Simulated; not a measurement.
TaPbSe₂: what symmetry allows forces and stress to be

```
CELL_PARAMETERS angstrom
3.44000 0.00000 0.00000
-1.72000 2.97913 0.00000
0.00000 0.00000 9.35000
ATOMIC_POSITIONS crystal
Ta 0.00000 0.00000 0.50000
Pb 0.66667 0.33333 0.00000
Se 0.70443 0.40886 0.31000
Se 0.66667 0.33333 0.69000
```

These are results of DFT PBEsol, scalar-relativistic, plane waves, PAW, not measurements.

Cutoff 420 eV; k points 12×12×4 on the computed 4-atom cell (Γ-centred); Gaussian smearing, width 0.10 eV; no spin polarisation.

This distorted cell has space group Cm, with 2 operations.

Task: Without a calculation: in which directions can each atom feel a force?

Result: A force must be left unchanged by every operation that keeps its atom in place, so it lies in the space that those operations leave fixed. Atoms that the group maps onto each other feel forces of one size.
```tsv
atom	site symmetry	operations at the site	equivalent to atom	allowed force (Cartesian)
Ta1	m	2	1	in the plane normal to (1.00, 0.00, 0.00)
Pb2	m	2	2	in the plane normal to (1.00, 0.00, 0.00)
Se3	m	2	3	in the plane normal to (1.00, 0.00, 0.00)
Se4	m	2	4	in the plane normal to (1.00, 0.00, 0.00)
```

That leaves 8 independent force components of 12, tied by 2 conditions that the forces sum to zero, so 6 remain. A relaxation in this cell that keeps the symmetry moves the atoms in these directions alone.

Task: And the stress tensor?

Result: It must be invariant under the point group, which leaves 4 independent components: xz, xy vanish.

Task: Do the computed values obey this?

Result: Yes. Forces (eV/Å):
```
Ta1  0.000  1.387  0.361
Pb2  0.000 -0.003  0.017
Se3  0.000 -1.338  1.422
Se4  0.000 -0.046 -1.800
```

Stress (GPa, compression positive, xx yy zz yz xz xy): -4.44 -3.15 -4.63 3.94 0.00 0.00. The program imposes the same operations on density, forces and stress, so this confirms the analysis and is no independent test of the calculation.

Spin–orbit coupling is left out, which can shift energies with elements as heavy as these. Spin polarisation was left out, and a magnetic state may lie lower.

Run time: the PBEsol single point behind this (4 atoms in its input) took 68 s on one thread (processor not recorded). Command: `dft run input.yaml --threads 1 --pin off --max-ram 1331MiB --backend cpu --events-out ev --progress --plain --runs-dir out`. The program was a development build.
